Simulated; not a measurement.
AgPd on a mismatched substrate

Theory: DFT PBE, scalar-relativistic, plane waves, PAW. Run with 420 eV cutoff, 15×15×4 k-mesh, Gaussian smearing of 0.10 eV, no spin polarisation.

The relaxed crystal:

```xyz
6
Lattice="2.8498 0.0000 0.0000 -1.4249 2.4680 0.0000 0.0000 0.0000 14.0066" Properties=species:S:1:pos:R:3 pbc="T T T"
Ag    0.0000    0.0000    0.0000
Ag    1.4249    0.8227    4.6689
Ag    0.0000    1.6453    9.3377
Pd    1.4249    0.8227   11.6722
Pd    0.0000    1.6453    2.3344
Pd    0.0000    0.0000    7.0033
```

The a-b plane is strained alike in both directions, as on a substrate, while c and the atoms relax within the symmetry that the strain leaves. Stress is positive in compression; energies are free energies at the smearing used, per atom. In a metal the modulus and the response of c depend on the k mesh and the smearing, and in simple metals such as Al they can be off by tens of per cent.

```tsv
strain (%)	c (Å)	σ in plane (GPa)	ΔE (meV/atom)
-3.0	14.3556	8.32	23.61
-2.0	14.2385	5.11	9.99
-1.0	14.1191	2.39	2.38
+0.0	14.0066	-0.04	0.00
+1.0	13.8974	-2.18	2.32
+2.0	13.7917	-4.04	8.77
+3.0	13.6834	-5.57	18.72
```

Problem. Get the biaxial modulus twice, from the stresses and from the energies of the innermost pair.

Solution. From stress: M = −Δσ/Δε = (2.39 − (-2.18)) / 0.020 = 229 GPa. Two in-plane directions each store σε/2, so the energy density is Mε²: M = (mean ΔE)/(V ε²) = 2.35 meV / (16.419 Å³ × 0.010²) × 0.16022 GPa Å³/meV = 229 GPa. The two agree.

Problem. How well does Mε², with M from the stresses, predict the outermost points?

Solution. 21.1 meV predicted against 23.6 computed at -3.0 %; 21.1 meV predicted against 18.7 computed at +3.0 %. Compression costs more than stretching, the usual sign of bonds that stiffen as they shorten.

Problem. How does c respond, and up to what thickness can a film with 1 % or 2 % misfit stay coherent on a thick substrate?

Solution. c answers with ε_c = −0.79 ε. In an isotropic solid that ratio is 2ν/(1 − ν), so ν = r/(2 + r) = 0.28. A film of thickness h stores Mε²h per area, 22.9 mJ/m² per nm at 1 %. The Matthews–Blakeslee balance for pure edge misfit dislocations, h = b/(8πf(1 + ν)) × (ln(h/b) + 1), with b taken as the in-plane vector a = 2.85 Å, solved by iteration, gives 2.9 nm at f = 1 % and 1.0 nm at 2 %. This is an isotropic estimate in which the moduli cancel; the real Burgers vector, glide system, anisotropy and slow kinetics can shift it by a factor of a few, mostly upward.

Wall-clock times with 6 atoms in the input, where recorded: PBE single point, 31 s; PBE cell relaxation (6 runs), 54 to 68 s each. They ran on one thread (processor not recorded). This isn't a like-for-like benchmark. The program was a development build.
